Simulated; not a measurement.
TaS₂: distorted cells

Level of theory: DFT PBE, scalar-relativistic, plane waves, PAW.

Plane waves to 420 eV, a k mesh through Γ of 12×12×6 on the computed 3-atom cell and Gaussian smearing (0.10 eV); no spin polarisation.

Reference cell:

```yaml
crystal:
  lattice:
    - [3.35000, 0.00000, 0.00000]
    - [-1.67500, 2.90119, 0.00000]
    - [0.00000, 0.00000, 5.86000]
  atoms:
    - { symbol: Ta, position: [0.00000, 0.00000, 0.00000] }
    - { symbol: S, position: [0.33333, 0.66667, 0.25000] }
    - { symbol: S, position: [0.66667, 0.33333, 0.75000] }
```

Each variant moves atoms of this cell by the vectors given, if any (Å), and then applies a symmetric strain (tensor components, Cartesian axes). The reference cell isn't relaxed at this level. Energies are per atom at zero smearing, counted from the lowest variant. Pressure is positive in compression.

1. strain (xx yy zz yz xz xy, %) 2.07 6.07 1.59 -3.46 6.00 3.46; moves: Ta1 (-0.030, 0.017, 0.066); S2 (0.037, -0.021, -0.058); S3 (-0.007, 0.004, -0.008)
2. strain (xx yy zz yz xz xy, %) -1.74 -1.03 -1.41 0.15 -1.42 2.00; moves: Ta1 (0.030, -0.005, 0.042); S2 (-0.021, 0.045, -0.060); S3 (-0.008, -0.041, 0.017)
3. no strain; moves: S2 (0.038, -0.122, 0.078)

```csv
result,ΔE (meV/atom),P (GPa),largest force (eV/Å)
A,200.9,22.56,4.58
B,0.0,6.03,1.07
C,119.2,0.20,2.06
```

Question: Which variant gave which result?

Answer: A is 2, B is 3, C is 1. The pressure falls as the cell grows: from the smallest volume to the largest the variants are 2, 3, 1.

Spin–orbit coupling is left out, which can shift energies with elements as heavy as these. Each cell of TaS2 holds layers, and where no dispersion correction was added their binding is poorly described. Spin polarisation was left out, and a magnetic state may lie lower.

Run times: 3 timed runs behind this (PBE single point; inputs of 3 atoms) needed 54 to 64 s of wall time each, on one thread (processor not recorded). Launch command: `dft run input.yaml --threads 1 --pin off --max-ram 1331MiB --backend cpu --events-out ev --progress --plain --runs-dir out`. The program was a development build.
